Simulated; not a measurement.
# BiPbBrO2 in the I4mm structure: from stress constants e to strain constants d — the program, plane waves and PAW

Space group I4mm (No. 107), 5 atoms in the cell of the first input below: a = 7.260 Å, b = 7.260 Å, c = 7.260 Å, α = 147.91°, β = 147.91°, γ = 46.01°.

The structure comes from the Materials Project database of computed cells (whether it is a measured phase wasn't checked), relaxed without spin–orbit coupling to zero pressure (pressure 0.0 GPa with this functional, without spin–orbit coupling). Functional: PBE.

Input:

```yaml
crystal:
  lattice:
    - [-2.0063857654, 2.0063857654, 6.682789778]
    - [2.0063857654, -2.0063857654, 6.682789778]
    - [2.0063857654, 2.0063857654, -6.682789778]
  atoms:
    - { symbol: Bi, position: [0.3400654464, 0.3400654464, 0.0] }
    - { symbol: Br, position: [0.9894586342, 0.9894586342, 0.0] }
    - { symbol: O, position: [0.7572605839, 0.2572605839, 0.5] }
    - { symbol: O, position: [0.2572605839, 0.7572605839, 0.5] }
    - { symbol: Pb, position: [0.6559537517, 0.6559537517, 0.0] }
basis:
  ecutwfc: 420
  ecutrho_ratio: 4
kpoints:
  mp_grid: { grid: [10, 10, 10] }
hamiltonian:
  xc: pbe
scf:
  occupations: { method: fixed }
output:
  forces: true
  stress: true
  eigenvalues: true
  polarization: {}
elastic:
  mode: relaxed_ion
  stencil: two_point
```

```bash
dft run input.yaml --threads 8 --pin off --max-ram 15360MiB --backend cpu --events-out ev --progress --plain --runs-dir out
```

Time: 9.9 min on 8 threads of Arm Neoverse V1, with other jobs on the host, peak memory 1.6 GiB.

Elastic constants with relaxed ions (GPa, engineering shears):

```json
{"": "xx", "xx": "94.6", "yy": "53.7", "zz": "21.3", "yz": "0.0", "xz": "0.0", "xy": "0.0"}
{"": "yy", "xx": "53.7", "yy": "94.6", "zz": "21.3", "yz": "0.0", "xz": "0.0", "xy": "0.0"}
{"": "zz", "xx": "21.3", "yy": "21.3", "zz": "42.0", "yz": "0.0", "xz": "0.0", "xy": "0.0"}
{"": "yz", "xx": "0.0", "yy": "0.0", "zz": "0.0", "yz": "13.2", "xz": "0.0", "xy": "0.0"}
{"": "xz", "xx": "0.0", "yy": "0.0", "zz": "0.0", "yz": "0.0", "xz": "13.2", "xy": "0.0"}
{"": "xy", "xx": "0.0", "yy": "0.0", "zz": "0.0", "yz": "0.0", "xz": "0.0", "xy": "46.5"}
```

Proper piezoelectric stress tensor e (C/m²):

```tsv
	xx	yy	zz	yz	xz	xy
x	0.000	0.000	0.000	0.000	-0.702	0.000
y	0.000	0.000	0.000	-0.702	0.000	0.000
z	-0.062	-0.062	0.686	0.000	0.000	0.000
```

Signs follow the polarity of the cell as typed: the inverted crystal has all signs reversed.

Task: Which piezoelectric strain constant d is largest in size (symmetry may tie others with it)?

Result: d = e C⁻¹ gives d(x; xz) = -53.3 pC/N, tied by symmetry with others. It is large because the crystal is soft to this strain: 1/(C⁻¹) for xz is 13.2 GPa, against 95 GPa for the stiffest diagonal constant.

|  | xx | yy | zz | yz | xz | xy |
| --- | --- | --- | --- | --- | --- | --- |
| x | 0.0 | 0.0 | 0.0 | 0.0 | -53.3 | 0.0 |
| y | 0.0 | 0.0 | 0.0 | -53.3 | 0.0 | 0.0 |
| z | -3.2 | -3.2 | 19.6 | 0.0 | 0.0 | 0.0 |

Caveats: no phonons were computed, so distortions that enlarge the cell are untested, and the real phase may be another, perhaps a centrosymmetric one without piezoelectricity; no spin-orbit coupling, which matters for these elements.

The shear and longitudinal stress responses are nearly equal in size, at -0.702 and 0.686 C/m², so the much larger shear strain constant comes from elastic compliance rather than from an unusually strong polar coupling. The structure explains the softness: Bi and Pb cap opposite sides of a strongly bonded oxide sheet, and bromide layers separate these sheets. Shear in xz can be taken up largely by the sheets sliding across the weaker, mainly ionic contacts to bromide, whereas in-plane strain must deform the metal–oxygen framework. The small transverse constant of -3.2 pC/N is also mostly elastic in origin, since stress in the plane changes the layer spacing and so brings in the longitudinal response.

The polar axis reflects the ordering of Bi and Pb on opposite sides of each sheet. These two cations are similar in size and both carry a lone pair, so they readily share sites in layered oxyhalides of this kind; the calculated response therefore applies to the ordered crystal, and random mixing would largely cancel it on average.
